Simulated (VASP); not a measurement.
# EuS (Fm-3m) in VASP: further runs

Aim: see how the results for EuS move with the level of theory and the settings. Levels: revPBE+D3, revPBE+D3(BJ), PBE. Tasks: relaxation of cell and atoms, single point.

Everything below comes from runs of VASP 6.6.1. Logs are shortened: lines on timing, memory, paths and dates and some standing lists are left out, and cuts for length are marked.

**Measured values to compare with.**

“Crystal-field mediated electronic transitions of EuS up to 35 GPa”, 2022, pmc:8786971 reports, for a powder of EuS at 300 K: band gap 1.72 eV (optical).

How close the calculation comes is told below.

## 1. Starting point

Symmetry: Fm-3m, No. 225, cubic system. Conventional cell: a = 5.957 Å, b = 5.957 Å, c = 5.957 Å, α = 90.00°, β = 90.00°, γ = 90.00°. Around Eu (site symmetry m-3m) lie 6 S at 2.98 Å. S (site symmetry m-3m) is surrounded by 6 Eu at 2.98 Å.

## 2. Relaxation of cell and atoms, revPBE+D3, collinear spin, ferromagnetic start

INCAR

```
ALGO     = Normal         # electronic algorithm
EDIFF    = 1E-6           # SCF threshold, eV
EDIFFG   = -0.01          # ionic threshold
ENCUT    = 600            # plane-wave cutoff, eV
GGA      = RE             # functional
IBRION   = 2              # ionic algorithm
ISIF     = 3              # what is computed and relaxed
ISMEAR   = -1             # smearing method
ISPIN    = 2              # spin polarisation
IVDW     = 11             # dispersion correction
LASPH    = T              # aspherical terms in the spheres
LCHARG   = F              # write CHGCAR
LMAXMIX  = 6              # l up to which the mixer works
LORBIT   = 11             # projections on sites
LREAL    = F              # projectors in reciprocal space
LWAVE    = F              # write WAVECAR
MAGMOM   = 7 0            # initial moments
NELM     = 120            # most SCF steps
NSW      = 60             # ionic steps
PREC     = Accurate       # precision mode
SIGMA    = 0.05           # smearing width, eV
```

KPOINTS

```
k-points
0
Gamma
  8 8 8
```

POSCAR

```
EuS
1.0
    0.0000000000      2.9785000000      2.9785000000
    2.9785000000      0.0000000000      2.9785000000
    2.9785000000      2.9785000000      0.0000000000
Eu S
1 1
Direct
    0.0000000000      0.0000000000      0.0000000000
    0.5000000000      0.5000000000      0.5000000000
```

Potentials or basis: VASP PAW PBE potentials, release 64 (Eu, S).

Started as:

```sh
$ cat potpaw_PBE.64/Eu/POTCAR potpaw_PBE.64/S/POTCAR > POTCAR
$ mpirun -np 1 vasp_std > vasp.out
```

OUTCAR:

```text
EDIFF = 1E-6
   EDIFFG = -0.01
   ENCUT = 600
   GGA = RE
   IBRION = 2
   ISIF = 3
   ISMEAR = -1
   ISPIN = 2
   IVDW = 11
   LASPH = T
   LORBIT = 11
   LREAL = F
   NELM = 120
   NSW = 60
   PREC = Accurate
 IVDW          = 11

 ion  position               nearest neighbor table
   1  0.000  0.000  0.000-   2 2.98   2 2.98   2 2.98   2 2.98   2 2.98   2 2.98
   2  0.500  0.500  0.500-   1 2.98   1 2.98   1 2.98   1 2.98   1 2.98   1 2.98

  LATTYP: Found a face centered cubic cell.
 ALAT       =     5.9570000000

  Lattice vectors:

 A1 = (   0.0000000000,   2.9785000000,   2.9785000000)
 A2 = (   2.9785000000,   0.0000000000,   2.9785000000)
 A3 = (   2.9785000000,   2.9785000000,   0.0000000000)

Analysis of symmetry for initial positions (statically):
=====================================================================
 Subroutine PRICEL returns:
 Original cell was already a primitive cell.

 Routine SETGRP: Setting up the symmetry group for a
 face centered cubic supercell.

 Subroutine GETGRP returns: Found 48 space group operations
 (whereof 48 operations were pure point group operations)
 out of a pool of 48 trial point group operations.

The static configuration has the point symmetry O_h .

Analysis of symmetry for dynamics (positions and initial velocities):
=====================================================================
 Subroutine PRICEL returns:
 Original cell was already a primitive cell.

 Routine SETGRP: Setting up the symmetry group for a
 face centered cubic supercell.

 Subroutine GETGRP returns: Found 48 space group operations
 (whereof 48 operations were pure point group operations)
 out of a pool of 48 trial point group operations.

The dynamic configuration has the point symmetry O_h .

Analysis of structural, dynamic, and magnetic symmetry:
=====================================================================
 Subroutine PRICEL returns:
 Original cell was already a primitive cell.

 Routine SETGRP: Setting up the symmetry group for a
 face centered cubic supercell.

 Subroutine GETGRP returns: Found 48 space group operations
 (whereof 48 operations were pure point group operations)
 out of a pool of 48 trial point group operations.

The overall configuration has the point symmetry O_h .

 Subroutine INISYM returns: Found 48 space group operations
 (whereof 48 operations are pure point group operations),
 and found     1 'primitive' translations
[... 95 lines left out ...]
   EDIFF  = 0.1E-05   stopping-criterion for ELM
   LREAL  =      F    real-space projection
   EDIFFG = -.1E-01   stopping-criterion for IOM
   NSW    =     60    number of steps for IOM
   IBRION =      2    ionic relax: 0-MD 1-quasi-New 2-CG
   NFREE  =      1    steps in history (QN), initial steepest desc. (CG)
   ISIF   =      3    stress and relaxation
   ISYM   =      2    0-nonsym 1-usesym 2-fastsym
   POTIM  = 0.5000    time-step for ionic-motion
   TEBEG  =    0.0;   TEEND  =   0.0 temperature during run
   PSTRESS=    0.0 pullay stress
   NELECT =      23.0000    total number of electrons
   NUPDOWN=      -1.0000    fix difference up-down
   EMIN   =  10.00;   EMAX   =-10.00  energy-range for DOS
   EFERMI =   0.00;   METHOD = LEGACY
   ISMEAR =    -1;   SIGMA  =   0.05  broadening in eV -4-tet -1-fermi 0-gaus
   EFERMI_NEDOS =   21; number of points for ismear=-14 and -15
   IALGO  =     38    algorithm
   IMIX   =      4    mixing-type and parameters
     AMIX     =   0.40;   BMIX     =  1.00
     AMIX_MAG =   1.60;   BMIX_MAG =  1.00
  volume/ion in A,a.u.               =      26.42       178.32
  Fermi-wavevector in a.u.,A,eV,Ry     =   1.240633  2.344456 20.941667  1.539169
  Thomas-Fermi vector in A             =   2.375065
   LORBIT       =     11    0 simple, 1 ext, 2 COOP (PROOUT), +10 PAW based schemes
   GGA     = RE    functional components
   LHFCALC =     F    Hartree Fock is set to
   AEXX    =    0.0000 exact exchange contribution
   IVDW    =    11    specifies the selected vdW correction
   LEPSILON=     F    determine dielectric tensor
   LRPA    =     F    only Hartree local field effects (RPA)
 conjugate gradient relaxation of ions
 spin polarized calculation
  energy-cutoff  :      600.00
  volume of cell :       52.85
 maximum number of plane-waves:      1807
 NGX is ok and might be reduce to    36
   NGX = 17   NGY = 17   NGZ = 17

--------------------------------------- Ionic step        1  -------------------------------------------

 number of electron      22.9999997 magnetization       6.9868582

 Free energy of the ion-electron system (eV)
  ---------------------------------------------------
  ext. energy  EPLUGINS =         0.00000000
  ---------------------------------------------------
  free energy    TOTEN  =       -19.41374831 eV

  energy without entropy =      -19.40401820  energy(sigma->0) =      -19.40888325

------------------------ aborting loop because EDIFF is reached ----------------------------------------

 Edisp (eV)   -0.72889

 E8    (eV) :    -0.3506
[... 151 lines left out ...]
--------------------------------------- Ionic step        5  -------------------------------------------

 number of electron      23.0000001 magnetization       6.9656041

 Free energy of the ion-electron system (eV)
  ---------------------------------------------------
  ext. energy  EPLUGINS =         0.00000000
  ---------------------------------------------------
  free energy    TOTEN  =       -19.39241909 eV

  energy without entropy =      -19.38161704  energy(sigma->0) =      -19.38701807

 E-fermi :   4.9037     XC(G=0):  -9.9084

 val. band max:        4.8731786460   @ k =   0.1250   0.1250   0.0000
 cond. band min:       4.9060267355   @ k =   0.2500   0.2500   0.0000
 fundamental gap:      0.0328480895
 Fermi energy:         4.9037067176

 spin component 1

 k-point     1 :       0.0000    0.0000    0.0000
  band No.  band energies     occupation
      1     -36.5690      1.00000
      2     -15.2471      1.00000
      3     -15.2471      1.00000
      4     -15.2471      1.00000
      5      -8.8301      1.00000
      6       2.0370      1.00000
[... 517 lines left out ...]
     18       9.2036      0.00000
     19       9.7419      0.00000

 [... further k-points ...]

 spin component 2

 k-point     1 :       0.0000    0.0000    0.0000
  band No.  band energies     occupation
      1     -33.4601      1.00000
      2     -12.9926      1.00000
      3     -12.9926      1.00000
      4     -12.9926      1.00000
      5      -8.8107      1.00000
      6       2.2201      1.00000
[... 552 lines left out ...]
  FREE ENERGIE OF THE ION-ELECTRON SYSTEM (eV)
  ---------------------------------------------------
  free  energy   TOTEN  =       -20.1898499690 eV

  energy  without entropy=      -20.1790479262  energy(sigma->0) =      -20.18444895

 reached required accuracy - stopping structural energy minimisation

 total charge

# of ion       s       p       d       f       tot
--------------------------------------------------
    1        2.032   5.777   0.357   6.623  14.789
    2        1.319   2.467   0.000   0.000   3.785
--------------------------------------------------
tot          3.351   8.244   0.357   6.623  18.574

 magnetization (x)

# of ion       s       p       d       f       tot
--------------------------------------------------
    1       -0.015  -0.114   0.107   6.584   6.562
    2       -0.008  -0.074   0.000   0.000  -0.083
--------------------------------------------------
tot         -0.023  -0.188   0.107   6.584   6.479
```

OSZICAR:

```text
N       E                     dE             d eps       ncg     rms          rms(c)
DAV:   1     0.158038512910E+03    0.15804E+03   -0.98731E+03  2725   0.575E+03
[... 78 lines left out ...]
DAV:   4    -0.193924144982E+02    0.52047E-03   -0.39532E-03  3748   0.114E+00    0.831E-02
DAV:   5    -0.193924149988E+02   -0.50066E-06   -0.25606E-04  4001   0.162E-01    0.182E-01
DAV:   6    -0.193924193146E+02   -0.43158E-05   -0.10464E-05  3716   0.380E-02    0.199E-01
DAV:   7    -0.193924264894E+02   -0.71748E-05   -0.17305E-05  4080   0.505E-02    0.161E-01
DAV:   8    -0.193924228036E+02    0.36858E-05   -0.49210E-05  3853   0.451E-02    0.512E-02
DAV:   9    -0.193924198602E+02    0.29434E-05   -0.65779E-06  3157   0.447E-02    0.322E-02
DAV:  10    -0.193924190869E+02    0.77329E-06   -0.30872E-06  2854   0.175E-02
   5 F= -.20189850E+02 E0= -.20184449E+02  d E =0.857842E-05  mag=     6.9655
```

Wall time 6.9 min (1 thread of Intel Xeon Platinum 8488C (Sapphire Rapids), shared host); peak memory 0.3 GiB.

Results:

- Free energy: -20.1898 eV
- Relaxed volume: 24.36 Å³/atom
- Relaxed cell: a = 4.099 Å, b = 4.099 Å, c = 4.099 Å, α = 60.00°, β = 60.00°, γ = 60.00°
- Space group after relaxing (to 0.05 Å): Fm-3m (No. 225)
- Energy gained by relaxing: 23.6 meV/atom
- Ionic steps: 5
- Pressure after relaxing: 0.0 GPa
- Band gap on the k mesh: none (metal or under the smearing width)
- Net moment: 6.97 μB per cell
- Site moments: Eu +6.56; S -0.08 μB
- Valence electrons inside the program's atomic spheres: Eu 14.79; S 3.79
- Dispersion energy per atom: -0.399 eV

Step by step:
| step | energy change (eV) | largest force (eV/Å) | pressure (GPa) | volume (Å³) |
| --- | --- | --- | --- | --- |
| 1 | 0.0000 | 0.0000 | -3.32 | 52.85 |
| 2 | -0.0472 | 0.0000 | -0.11 | 48.77 |
| 3 | -0.0472 | 0.0000 | 0.16 | 48.67 |
| 4 | -0.0471 | 0.0000 | -0.24 | 48.84 |
| 5 | -0.0472 | 0.0000 | 0.00 | 48.72 |

Final structure:
```
Eu S
1.0
     0.00000    2.89878    2.89878
     2.89878    0.00000    2.89878
     2.89878    2.89878    0.00000
Eu S
1 1
Direct
  0.00000 0.00000 0.00000
  0.50000 0.50000 0.50000
```

Levels at points of the mesh, in eV from the Fermi level:
Spin up:
| k point | band 12 | band 13 | band 14 | band 15 | band 16 | band 17 | band 18 | band 19 |
| --- | --- | --- | --- | --- | --- | --- | --- | --- |
| (0.00, 0.00, 0.00) | -0.29 | 0.10 | 0.10 | 0.10 | 1.00 | 1.00 | 1.00 | 1.27 |
| (0.50, 0.00, 0.00) | -0.34 | -0.34 | -0.30 | -0.29 | 3.15 | 3.47 | 3.88 | 3.88 |
| (0.50, 0.50, 0.00) | -0.36 | -0.36 | -0.31 | -0.08 | -0.08 | 3.18 | 3.70 | 4.98 |
Spin down:
| k point | band 6 | band 7 | band 8 | band 9 | band 10 | band 11 |
| --- | --- | --- | --- | --- | --- | --- |
| (0.00, 0.00, 0.00) | -2.68 | -2.68 | -2.68 | 1.82 | 1.82 | 1.82 |
| (0.50, 0.00, 0.00) | -5.38 | -3.96 | -3.96 | 2.98 | 4.07 | 4.07 |
| (0.50, 0.50, 0.00) | -3.77 | -3.01 | -3.01 | -0.29 | 4.04 | 4.26 |

Caveat: the PAW data sets were made with another functional, which shifts forces and pressure a little; spin-orbit coupling is left out, which moves the levels of the heavy elements; a cell with one magnetic atom can't hold antiferromagnetic order, which such compounds often take; without U or exact exchange the f levels are misplaced, which can close gaps and shift moments and volumes; pairwise dispersion overbinds metals, which lowers pressure and volume. With open d or f shells a metallic result of revPBE can be an artefact of self-interaction; +U or a hybrid may open a gap.

[end of part 1 of 3]
